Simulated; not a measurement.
Write the native input for the program that does the following.

```yaml
Task: single point
Functional: PBE
Potentials_or_basis: built-in PAW
Cutoff: "420 eV (not typed: the program's choice for these potentials)"
k_mesh: 11 × 11 × 11
Occupations: fermi-dirac, width 0.05 eV
Spin: no spin polarisation
```

PtRh:

```
Pt Rh
1.0
     1.37026    0.79112    4.47624
    -1.37026    0.79112    4.47624
     0.00000   -1.58224    4.47624
Pt Rh
1 1
Cartesian
  -0.0355 0.0591 -0.0040
  -0.0037 0.0211 6.6468
```

The cell comes from a database or a generator and needn't be the stable form of this composition.

The cell isn't the ideal one: atoms moved at random, drawn with an rms of 0.05 Å.

One way to write it, as run:

input.yaml

```yaml
crystal:
  lattice:
    - [1.370260657, 0.7911203592, 4.4762400203]
    - [-1.370260657, 0.7911203592, 4.4762400203]
    - [0.0, -1.5822407183, 4.4762400203]
  atoms:
    - { symbol: Pt, position: [-0.000786, 0.025098, -0.025212] }
    - { symbol: Rh, position: [0.498059, 0.500773, 0.486083] }
hamiltonian:
  xc: pbe
  pseudopotentials: { kind: paw }
kpoints:
  mp_grid: { grid: [11, 11, 11] }
scf:
  occupations: { method: fermi_dirac, width: 0.05 }
output:
  forces: true
  stress: true
  eigenvalues: true
```

Potentials or basis: built-in PAW.

Launch:

```console
$ dft run input.yaml --threads 2 --pin off --max-ram 5120MiB --backend cpu --events-out ev --progress --plain --runs-dir out
```

It gave:

The pressure is 6.1 GPa. The largest force is 0.850 eV/Å and the band gap on the k mesh is none (metal or under the smearing width).

Run time: 17 s on 2 threads of Arm Neoverse V1 (shared host), peak memory 0.66 GiB.
